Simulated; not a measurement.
The system is CdI2.

```
I Cd
1.0
     4.24400    0.00000    0.00000
    -2.12200    3.67541    0.00000
     0.00000    0.00000    6.85900
I Cd
2 1
Direct
  0.66667 0.33333 0.75080
  0.33333 0.66667 0.24920
  0.00000 0.00000 0.00000
```

Base run:

- Program: an electronic-structure code
- Functional: r2SCAN
- Potentials or basis: built-in PAW
- Cutoff: 500 eV (not typed: the program's choice for these potentials)
- k mesh: 7 × 7 × 4
- Occupations: fermi-dirac, width 0.05 eV
- Spin: no spin polarisation

Its results: band gap on the k mesh 2.87 eV, indirect (least direct gap 3.15 eV); pressure 1.1 GPa; largest force 0.051 eV/Å.

**Question.** The run is repeated on the same cell with these changes: functional from r2SCAN to LDA; cutoff from 500 eV (not typed: the program's choice for these potentials) to 420 eV (not typed: the program's choice for these potentials). What comes out?

**Answer.** Band gap on the k mesh 2.21 eV, indirect (least direct gap 2.36 eV); pressure -1.8 GPa; largest force 0.225 eV/Å.

r2SCAN gives the wider gap, since meta-GGAs in the generalised Kohn-Sham scheme recover part of the derivative discontinuity.

Caveats: spin-orbit coupling is left out, which moves the levels of the heavy elements; the PAW data sets come from PBE, with cores solved anew for the run's functional, which leaves a small shift of forces and pressure.

Wall times with 3 atoms in the input: LDA band structure, 20 s on one thread of Intel Xeon at 2.3 GHz; r2SCAN band structure, 30 s on 2 threads of Intel Xeon at 2.7 GHz. The times give a sense of scale, and aren't a controlled comparison. The hosts were shared with other jobs. The program was a development build.
